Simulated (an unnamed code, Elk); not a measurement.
Files that Elk wrote for RaF2, in atomic units. Theory: DFT, PBE, all-electron APW+lo, Dirac cores, scalar-relativistic bands (Elk 11.2.3 with local patches).

```
CELL_PARAMETERS angstrom
0.00000 3.18400 3.18400
3.18400 0.00000 3.18400
3.18400 3.18400 0.00000
ATOMIC_POSITIONS crystal
Ra 0.00000 0.00000 0.00000
F 0.25000 0.25000 0.25000
F 0.75000 0.75000 0.75000
```

The cell is COD entry 1010655, as deposited and not checked against the literature; nothing was relaxed. It is an old determination, and later ones may differ.

Numerical set-up: a Γ-centred 8×8×8 k mesh, Fermi–Dirac smearing of 0.0136 eV, R·Kmax = 8 on the mean sphere radius, lmax = 10, no spin polarisation; local orbitals for empty d or f shells were added to the species files; the unnamed code's LAPW agrees with Elk's plain run of this crystal within 0.15 eV in the gap (where the two part, Elk's levels and gaps are left out).

EVALCORE.OUT

```
Species :    1 (Ra), atom :    1
 n =  1, l =  0, k =  1 :   -3822.405199    
 n =  2, l =  0, k =  1 :   -701.3834764    
 n =  2, l =  1, k =  1 :   -675.1555849    
 n =  2, l =  1, k =  2 :   -562.0868246    
 n =  3, l =  0, k =  1 :   -173.6264773    
 n =  3, l =  1, k =  1 :   -161.7593194    
 n =  3, l =  1, k =  2 :   -136.0190724    
 n =  3, l =  2, k =  2 :   -116.9891770    
 n =  3, l =  2, k =  3 :   -111.6543797    
 n =  4, l =  0, k =  1 :   -42.27141785    
 n =  4, l =  1, k =  1 :   -37.00699043    
 n =  4, l =  1, k =  2 :   -30.45412106    
 n =  4, l =  2, k =  2 :   -22.00038470    
 n =  4, l =  2, k =  3 :   -20.78379674    
 n =  4, l =  3, k =  3 :   -9.718956929    
 n =  4, l =  3, k =  4 :   -9.416443058    
 n =  5, l =  0, k =  1 :   -8.449013258    
 n =  5, l =  1, k =  1 :   -6.494194345    
 n =  5, l =  1, k =  2 :   -5.056981248    
Species :    2 (F), atom :    1
 n =  1, l =  0, k =  1 :   -23.86445149    
Species :    2 (F), atom :    2
 n =  1, l =  0, k =  1 :   -23.86445149
```

LINENGY.OUT

```
Species : 1 (Ra), atom : 1
 APW functions :
  l = 0, energy derivative = 0 :   0.1500000000    
  l = 1, energy derivative = 0 :   0.1500000000    
  l = 2, energy derivative = 0 :   0.1500000000    
  l = 3, energy derivative = 0 :   0.1500000000    
  l = 4, energy derivative = 0 :   0.1500000000    
  l = 5, energy derivative = 0 :   0.1500000000    
  l = 6, energy derivative = 0 :   0.1500000000    
  l = 7, energy derivative = 0 :   0.1500000000    
  l = 8, energy derivative = 0 :   0.1500000000    
  l = 9, energy derivative = 0 :   0.1500000000    
  l = 10, energy derivative = 0 :   0.1500000000    
 local-orbital functions :
  l.o. = 1, l = 0, energy derivative = 0 :   0.1500000000    
  l.o. = 1, l = 0, energy derivative = 1 :   0.1500000000    
  l.o. = 2, l = 1, energy derivative = 0 :   0.1500000000    
  l.o. = 2, l = 1, energy derivative = 1 :   0.1500000000    
  l.o. = 3, l = 2, energy derivative = 0 :   0.1500000000    
  l.o. = 3, l = 2, energy derivative = 1 :   0.1500000000    
  l.o. = 4, l = 2, energy derivative = 0 :   0.1500000000    
  l.o. = 4, l = 2, energy derivative = 0 :   -2.101151633    
  l.o. = 5, l = 0, energy derivative = 0 :   0.1500000000    
  l.o. = 5, l = 0, energy derivative = 0 :  -0.8435848567    
  l.o. = 6, l = 1, energy derivative = 0 :   0.1500000000    
  l.o. = 6, l = 1, energy derivative = 0 :  -0.1043542991    
  l.o. = 7, l = 3, energy derivative = 0 :   0.5000000000    
  l.o. = 7, l = 3, energy derivative = 1 :   0.5000000000    
Species : 2 (F), atom : 1
 APW functions :
  l = 0, energy derivative = 0 :   0.1500000000    
  l = 1, energy derivative = 0 :   0.1500000000    
  l = 2, energy derivative = 0 :   0.1500000000    
  l = 3, energy derivative = 0 :   0.1500000000    
  l = 4, energy derivative = 0 :   0.1500000000    
  l = 5, energy derivative = 0 :   0.1500000000    
  l = 6, energy derivative = 0 :   0.1500000000    
  l = 7, energy derivative = 0 :   0.1500000000    
  l = 8, energy derivative = 0 :   0.1500000000    
  l = 9, energy derivative = 0 :   0.1500000000    
  l = 10, energy derivative = 0 :   0.1500000000    
 local-orbital functions :
  l.o. = 1, l = 0, energy derivative = 0 :   0.1500000000    
  l.o. = 1, l = 0, energy derivative = 1 :   0.1500000000    
  l.o. = 2, l = 1, energy derivative = 0 :   0.1500000000    
  l.o. = 2, l = 1, energy derivative = 1 :   0.1500000000    
  l.o. = 3, l = 0, energy derivative = 0 :   0.1500000000    
  l.o. = 3, l = 0, energy derivative = 0 :  -0.6137415682    
  l.o. = 4, l = 1, energy derivative = 0 :   0.1500000000    
  l.o. = 4, l = 1, energy derivative = 0 :   0.1079169659    
  l.o. = 5, l = 1, energy derivative = 0 :   0.1500000000    
  l.o. = 5, l = 1, energy derivative = 1 :   0.1500000000    
  l.o. = 5, l = 1, energy derivative = 2 :   0.1500000000    
Species : 2 (F), atom : 2
 APW functions :
  l = 0, energy derivative = 0 :   0.1500000000    
  l = 1, energy derivative = 0 :   0.1500000000    
  l = 2, energy derivative = 0 :   0.1500000000    
  l = 3, energy derivative = 0 :   0.1500000000    
  l = 4, energy derivative = 0 :   0.1500000000    
  l = 5, energy derivative = 0 :   0.1500000000    
  l = 6, energy derivative = 0 :   0.1500000000    
  l = 7, energy derivative = 0 :   0.1500000000    
  l = 8, energy derivative = 0 :   0.1500000000    
  l = 9, energy derivative = 0 :   0.1500000000    
  l = 10, energy derivative = 0 :   0.1500000000    
 local-orbital functions :
  l.o. = 1, l = 0, energy derivative = 0 :   0.1500000000    
  l.o. = 1, l = 0, energy derivative = 1 :   0.1500000000    
  l.o. = 2, l = 1, energy derivative = 0 :   0.1500000000    
  l.o. = 2, l = 1, energy derivative = 1 :   0.1500000000    
  l.o. = 3, l = 0, energy derivative = 0 :   0.1500000000    
  l.o. = 3, l = 0, energy derivative = 0 :  -0.6137415682    
  l.o. = 4, l = 1, energy derivative = 0 :   0.1500000000    
  l.o. = 4, l = 1, energy derivative = 0 :   0.1079169659    
  l.o. = 5, l = 1, energy derivative = 0 :   0.1500000000    
  l.o. = 5, l = 1, energy derivative = 1 :   0.1500000000    
  l.o. = 5, l = 1, energy derivative = 2 :   0.1500000000
```

Question: The reference level, the valence-band top, lies at 0.05245 Ha. How far below it, in eV, is the 3d5/2 level of the first atom?

Answer: 3039.7 eV.

Wall times with 3 atoms in the input: unnamed code, 30 s on one thread (processor not recorded). The unnamed code was a development build.
